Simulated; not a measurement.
# GePd (Pnma)

Theory: DFT PBE, scalar-relativistic, plane waves, PAW.

Plane waves to 420 eV, a k mesh through Γ of 6×10×6 on the computed 8-atom cell and Gaussian smearing (0.10 eV); no spin polarisation.

The structure is relaxed at this level of theory with its symmetry kept. Whether it is the stable form of this composition wasn't checked.

```yaml
crystal:
  lattice:
    - [5.87412, 0.00000, 0.00000]
    - [0.00000, 3.55819, 0.00000]
    - [0.00000, 0.00000, 6.34567]
  atoms:
    - { symbol: Ge, position: [0.81390, 0.75000, 0.57706] }
    - { symbol: Ge, position: [0.18610, 0.25000, 0.42294] }
    - { symbol: Ge, position: [0.68610, 0.25000, 0.07706] }
    - { symbol: Ge, position: [0.31390, 0.75000, 0.92294] }
    - { symbol: Pd, position: [0.99659, 0.75000, 0.19043] }
    - { symbol: Pd, position: [0.00341, 0.25000, 0.80957] }
    - { symbol: Pd, position: [0.50341, 0.25000, 0.69043] }
    - { symbol: Pd, position: [0.49659, 0.75000, 0.30957] }
```

```
Space group                                                       : Pnma (No. 62)
Volume per atom                                                   : 16.58 Å³
Formation energy from the elements' standard states (uncorrected) : -0.456 eV/atom
Kohn–Sham band gap                                                : none (metal)
Density of states at the Fermi level                              : 2.71 states/eV per cell
Löwdin character within 0.5 eV of the Fermi level                 : Ge 4p 49 %, Pd 4d 33 %, Ge 4s 14 %
Bulk modulus                                                      : 122 GPa
Its pressure derivative                                           : 5.3
Bader charges (e)                                                 : Ge (4 in the cell) 0.37, Pd (4 in the cell) -0.37
```

Cost: 9 runs of about 32 core-minutes in all, on Arm Neoverse V2 (shared hosts).